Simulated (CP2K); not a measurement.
Crystal: ZrO2.

```xyz
12
Lattice="5.2600 0.0000 0.0000 0.0000 5.0680 0.0000 0.0000 0.0000 5.0770" Properties=species:S:1:pos:R:3 pbc="T T T"
Zr    2.7878    3.7148    1.2692
Zr    2.4722    1.3532    3.8077
Zr    0.1578    1.3532    1.2692
Zr    5.1022    3.7148    3.8077
O     3.8345    2.3465    2.5385
O     1.4255    2.7215    0.0000
O     1.2045    2.7215    2.5385
O     4.0555    2.3465    0.0000
O     4.5289    4.7234    2.0003
O     0.7311    0.3446    4.5388
O     1.8989    0.3446    2.0003
O     3.3611    4.7234    4.5388
```

Measurements of this composition are mostly on another form, of space group No. 14.

Program: CP2K 2026.2. Alike in all runs: task band structure; no spin polarisation; cell as given; k mesh 5 × 5 × 5.

Q: Order these runs on this cell by their band gap on the k mesh, lowest first.
A. level PBE; potentials or basis POTENTIAL_UZH Zr GTH-PBE-q12, O GTH-PBE-q6; TZVP-MOLOPT-PBE-GTH basis; smearing fermi-dirac 0.1 eV; NGRIDS 5; bands added on the path 4; CUTOFF of the grids 600 Ry
B. level r2SCAN; potentials or basis POTENTIAL_UZH Zr GTH-SCAN-q12, O GTH-SCAN-q6; TZVP-MOLOPT-SCAN-GTH basis; smearing fermi-dirac 0.0259 eV; NGRIDS 4; bands added on the path 2; CUTOFF of the grids 850 Ry
C. level TB-mBJ; potentials or basis POTENTIAL_UZH Zr GTH-PBE-q12, O GTH-PBE-q6; TZVP-MOLOPT-PBE-GTH basis; smearing fermi-dirac 0.05 eV; NGRIDS 4; bands added on the path 4; CUTOFF of the grids 850 Ry
D. level LDA; potentials or basis GTH_POTENTIALS Zr GTH-PADE-q12, O GTH-PADE-q6; TZVP-MOLOPT-PBE-GTH basis; smearing fermi-dirac 0.05 eV; NGRIDS 5; bands added on the path 2; CUTOFF of the grids 600 Ry

A: D (3.71 eV), A (3.90 eV), C (4.13 eV), B (4.41 eV).

Caveats: the basis of atomic orbitals isn't converged, which shifts pressures, moduli and gaps; this is a model potential without an energy functional, so only levels have meaning (some runs).

A k mesh can miss the band edges.

Wall times with 12 atoms in the input: PBE band structure, 30 s; LDA band structure, 30 s; r2SCAN band structure, 81 s; TB-mBJ band structure, 1.8 min. They ran on 8 MPI ranks of AMD EPYC 9R45 (Zen 5). Launch command: `OMP_NUM_THREADS=1 mpirun -n 8 cp2k.psmp -i zro2_bands.inp -o zro2_bands.out`. The times give a sense of scale, and aren't a controlled comparison. The hosts were shared, so the times are rough.
